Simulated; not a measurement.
Here is a calculation.

The input input.yaml:

```yaml
crystal:
  lattice:
    - [2.4341575853, 0.0, 0.0]
    - [-1.2170787927, 2.1080423057, 0.0]
    - [0.0, 0.0, 3.84193447]
  atoms:
    - { symbol: Fe, position: [0.658474, 0.331266, 0.750181], spin: 3.0 }
    - { symbol: Fe, position: [0.32095, 0.683687, 0.242092], spin: 3.0 }
kpoints:
  mp_grid: { grid: [12, 12, 7] }
  band_path:
    path:
      - [0.0, 0.0, 0.0]
      - [0.5, 0.0, 0.0]
      - [0.3333333333, 0.3333333333, 0.0]
      - [0.0, 0.0, 0.0]
      - [0.0, 0.0, 0.5]
      - [0.5, 0.0, 0.5]
      - [0.3333333333, 0.3333333333, 0.5]
      - [0.0, 0.0, 0.5]
    npoints: 12
scf:
  occupations: { method: methfessel_paxton, width: 0.1 }
hamiltonian:
  xc: pbe
  pseudopotentials: { kind: all_electron, lapw: { basis_error: 0.001 } }
  hubbard:
    sites: [{ species: Fe, l: d, u_eff: 3.5 }]
    double_counting: fll
    projectors: ortho-atomic
magnetization:
  spin_polarized: true
output:
  forces: true
  stress: true
  eigenvalues: true
```

Potentials or basis: all-electron LAPW, scalar-relativistic.

Launch:

```console
$ dft run input.yaml --threads 2 --pin off --max-ram 6144MiB --backend cpu --events-out ev --progress --plain --runs-dir out
```

(1) What does it give for the absolute moment?

(2) What does it give for the net moment?

Answers

(1) 5.52 μB per cell.

(2) 5.35 μB per cell.

Caveat: the magnetic state may not be the lowest; the U is typed as a test and isn't derived for this compound.

The PBE+U band structure behind this (2 atoms in its input) took 9.2 min on 2 threads of Intel Xeon at 2.7 GHz, with a peak memory of 2.1 GiB. The host was shared, so the time is rough. The program was a development build.
